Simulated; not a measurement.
KMgH₉C₂O₁₀ — ¹⁷O NMR of the central transition

Cell: a computed structure from the Materials Project (it need not be an observed phase), atoms as given.

Space group P-1 (No. 2); a = 5.3574, b = 6.7346, c = 7.1288 Å, α = 114.69°, β = 91.10°, γ = 107.31°.

```csv
site,Wyckoff,site symmetry,x,y,z
K,1a,-1,0.0000,0.0000,0.0000
Mg,1h,-1,0.5000,0.5000,0.5000
H3,1c,-1,0.0000,0.5000,0.0000
H4,2i,1,0.7987,0.7951,0.3988
H5,2i,1,0.9990,0.3301,0.5759
H6,2i,1,0.6364,0.2593,0.1317
H9,2i,1,0.4273,0.9144,0.7577
C,2i,1,0.3697,0.6951,0.2028
O14,2i,1,0.7994,0.3330,0.9531
O15,2i,1,0.3966,0.1561,0.7544
O17,2i,1,0.7117,0.4267,0.6974
O18,2i,1,0.8590,0.7280,0.4864
O20,2i,1,0.5367,0.2204,0.2354
```

One atom of each set is listed.

Level of theory: DFT, r2SCAN, plane waves and PAW, scalar-relativistic, 500 eV cutoff, Γ-centred 5×4×4 k-points, Fermi–Dirac smearing 0.02 eV.

¹⁷O has I = 5/2 and Q = -25.58 mb (Pyykkö 2018); at 23.5 T its Larmor frequency is ν₀ = 135.7 MHz. Only the quadrupole interaction is simulated: positions count from each site's isotropic chemical shift, and J coupling is left out, as are shift anisotropy and dipolar coupling, which fast spinning averages.

Q: Give C_Q, η, the quadrupolar product P_Q = |C_Q|(1 + η²/3)^½, the second-order isotropic shift and the breadth of the pattern (fast magic-angle spinning) for each O site.

A: 

```csv
site,first shell,C_Q (MHz),η,P_Q (MHz),δ_QIS (ppm),breadth (kHz)
O14,"1 H at 1.22 Å, 1 C at 1.33 Å, angle 112°; also 1 H at 1.72 Å, 1 K at 2.89 Å",-7.65,0.12,7.67,-19.2,5.77
O15,"1 C at 1.28 Å; also 2 H at 1.69 Å, 1 K at 3.01 Å",-7.33,0.96,8.38,-22.9,6.85
O17,"1 C at 1.29 Å, 1 Mg at 2.09 Å; also 1 H at 1.93 Å",-7.74,0.95,8.81,-25.3,7.60
O18,"2 H at 0.99–1.01 Å, 1 Mg at 2.11 Å; also 1 K at 3.29 Å",8.14,0.84,9.06,-26.7,8.18
O20,"2 H at 1.00 Å, 1 Mg at 2.10 Å; also 1 K at 2.91 Å",8.07,0.80,8.89,-25.7,7.93
```

δ_QIS = −(ν_Q²/30ν₀²)[I(I+1) − 3/4](1 + η²/3) × 10⁶ ppm with ν_Q = 3|C_Q|/[2I(2I−1)]; it falls as 1/B₀² in ppm, and the breadth as 1/B₀ in kHz.

At this cell the principal stresses reach 5 GPa in size with r2SCAN, which can matter for small gradients. The largest force is 0.8 eV/Å, so the atoms aren't at the calculated equilibrium and relaxing them would move these values.

The run took 2 min of wall time (2 min of CPU time) and 1.2 GiB at its peak, on 1 thread of Arm Neoverse V1 (aarch64; 8 cores open to the job, memory cap 2.5 GiB, no GPU), a shared host with a load of 0.8 a core.
